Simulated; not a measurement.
Runs of the program on Ti. Symmetry: Im-3m, No. 229, cubic system. The conventional cell has a = 3.282 Å, b = 3.282 Å, c = 3.282 Å, α = 90.00°, β = 90.00°, γ = 90.00°. Ti (site symmetry m-3m) has 8 Ti at 2.84 Å as nearest neighbours. This isn't the form of Ti at room conditions, which is hcp.

| task | level | cell | k mesh | cutoff (eV) | smearing | gap on the mesh (eV) | pressure (GPa) | relaxed volume (Å³/atom) |
| --- | --- | --- | --- | --- | --- | --- | --- | --- |
| relaxation of cell and atoms | RPBE+D3(BJ) | relaxed | 11 × 11 × 11 | - | fermi-dirac 0.05 eV | - | 0.0 | (a) |
| relaxation of cell and atoms | PBEsol | relaxed | 11 × 11 × 11 | - | fermi-dirac 0.05 eV | - | 0.0 | (b) |
| single point | PBE | as given | 11 × 11 × 11 | 227 | gaussian 0.013 eV | none | -2.9 | - |
| elastic constants | LDA | as given | 8 × 8 × 8 | 240 | fermi-dirac 0.05 eV | none | -10.9 | - |
| single point | PBE | as given | 11 × 11 × 11 | 227 | gaussian 0.025 eV | none | -2.9 | - |
| relaxation of cell and atoms | BLYP+D3(BJ) | relaxed | 11 × 11 × 11 | - | fermi-dirac 0.05 eV | - | 0.0 | 15.32 |
| single point | PBE | as given | 11 × 11 × 11 | 227 | gaussian 0.022 eV | none | -2.9 | - |
| band structure | PBEsol | as given | 11 × 11 × 11 | 227 | fermi-dirac 0.05 eV | - | -6.8 | - |

Alike in all rows: potentials or basis all-electron LAPW, scalar-relativistic; no spin polarisation; basis error allowed 0.001 eV/atom.

Question: Fill in the values left out.

Answer: (a) 12.42; (b) 16.52.

Caveats: the volume moved by over 15 % (some runs); the volume moved by -30 % from the deposited cell, more than functionals usually miss (some runs); the k mesh is thin for a metal, which can move the energy by tens of meV per atom (some runs); a metal's response needs a denser mesh (some runs); the cell is more than 3 GPa from zero pressure, which shifts response properties (some runs); the elastic tensor has a negative eigenvalue, so either the cell is unstable as it stands or the mesh is too thin (some runs); the volume moved by -13 % from the deposited cell, more than functionals usually miss (some runs).

A gap of «none» marks a metal or a gap under the smearing width.

Wall time of the runs: PBE single point (3 runs), 2.6 to 3.9 s each; PBEsol band structure, 5 s; BLYP+D3(BJ) cell relaxation, 7.5 s; RPBE+D3(BJ) cell relaxation, 10 s; PBEsol cell relaxation, 12 s; LDA elastic-constant run, 14 s. They ran on one thread of Arm Neoverse N1 or Arm Neoverse V1. Launch command: `dft run input.yaml --threads 1 --pin off --max-ram 3072MiB --backend cpu --events-out ev --progress --plain --runs-dir out`. The times give a sense of scale, and aren't a controlled comparison. The hosts were shared, and the program was a development build.
